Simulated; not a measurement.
## Two states of FeAgO2

```yaml
crystal:
  lattice:
    - [1.53291, 2.65507, 0.00000]
    - [4.59872, -2.65507, 0.00000]
    - [-1.53290, 0.88502, 6.25113]
  atoms:
    - { symbol: Ag, position: [0.00000, 0.00000, 0.00000] }
    - { symbol: Ag, position: [0.50000, 0.50000, 0.00000] }
    - { symbol: O, position: [0.00000, 0.11120, 0.33360] }
    - { symbol: O, position: [0.50000, 0.61120, 0.33360] }
    - { symbol: O, position: [0.00000, 0.88880, 0.66640] }
    - { symbol: O, position: [0.50000, 0.38880, 0.66640] }
    - { symbol: Fe, position: [0.00000, 0.50000, 0.50000] }
    - { symbol: Fe, position: [0.50000, 0.00000, 0.50000] }
```

Level: PBE, with U_eff = 2.55 eV on Fe d, V = 0.31 eV between Fe d and O p within 2.464 Å (all-electron-ortho-atomic projectors); 420 eV; 6×4×3 Γ-centred mesh; fermi-dirac occupations (width 0.1 eV); the program, fixed geometry.

State A: Fe7 up, Fe8 down (collinear spin). State B: O3 up, O4 up, O5 up, O6 up, Fe7 up, Fe8 up (collinear spin).

Problem. Compare the two self-consistent states.

Solution. State A is lower by 14.4 meV an atom at zero smearing.

```
state  free energy (meV/atom)  largest moment in a small sphere (μB)  net moment (μB/cell)  gap on mesh (eV)  pressure (GPa)  largest force (eV/Å)
    A                     0.0                                   3.85                  0.00              0.88             1.1                  0.24
    B                    14.2                                   3.89                  9.99              0.68             1.9                  0.03
```

Origin: a database entry at a rescaled volume. Caveats: gaps of Fe, Co and Ni magnets come out low on these datasets; an odd or shifted mesh can miss the band edges, so this level's true gap may be smaller.

Run times: of two timed runs behind this (inputs of 8 atoms), the shorter took 71 s of wall time and the longer 74 s, on one thread (processor not recorded). The program was a development build.
